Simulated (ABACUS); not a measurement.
TaC under changes of volume

One of the cells (10.985 Å³/atom); the others are scaled copies at fixed shape and fractional positions:

```xyz
2
Lattice="0.0000 2.2230 2.2230 2.2230 0.0000 2.2230 2.2230 2.2230 0.0000" Properties=species:S:1:pos:R:3 pbc="T T T"
Ta    0.0000    0.0000    0.0000
C     2.2230    2.2230    2.2230
```

| Quantity | Value |
| --- | --- |
| Program | ABACUS 3.10.1 |
| Functional | PBE |
| Potentials or basis | PseudoDojo NC SR 0.4.1 PBE standard |
| Cutoff | 1361 eV |
| Density cutoff | 5442 eV |
| Basis | DZP LCAO (the cutoffs set its grid) |
| k mesh | 10 × 10 × 10 |
| Occupations | fermi-dirac, width 0.05 eV |
| Spin | no spin polarisation |

```csv
volume (Å³/atom),energy over the lowest point (meV/atom),pressure (GPa)
10.326,84.82,32.4
10.546,?,?
10.766,20.76,15.0
10.985,5.50,7.5
11.205,0.00,0.7
11.425,3.25,-5.3
11.645,14.43,-10.8
```

Task: What does the run at 10.546 Å³/atom give?

Result: Energy over the lowest point 46.81 meV/atom; pressure 23.2 GPa.

Worked out: A Birch-Murnaghan fit of order 3 (a polynomial in V^(-2/3)) to the other rows has its minimum at 11.23 Å³/atom with B0 = V·E''(V) = 323 GPa and B' = 4.2. It gives 46.79 meV/atom at 10.546 Å³/atom, against the run's 46.81, and -dE/dV = 23.2 GPa, against 23.2.

Energies are extrapolated to zero smearing.

Caveats: the atomic orbitals were generated for these runs and aren't a published set; the basis of atomic orbitals isn't converged, which shifts pressures, moduli and gaps.

Timing: 7 timed runs behind this (PBE equation of state; inputs of 2 atoms) needed 5.2 to 6 s of wall time each (median 5.6 s), on 4 MPI ranks of AMD EPYC 7B13 (Zen 3). Launch command: `OMP_NUM_THREADS=1 mpirun -np 4 abacus > log`. The hosts were shared, so the times are rough.
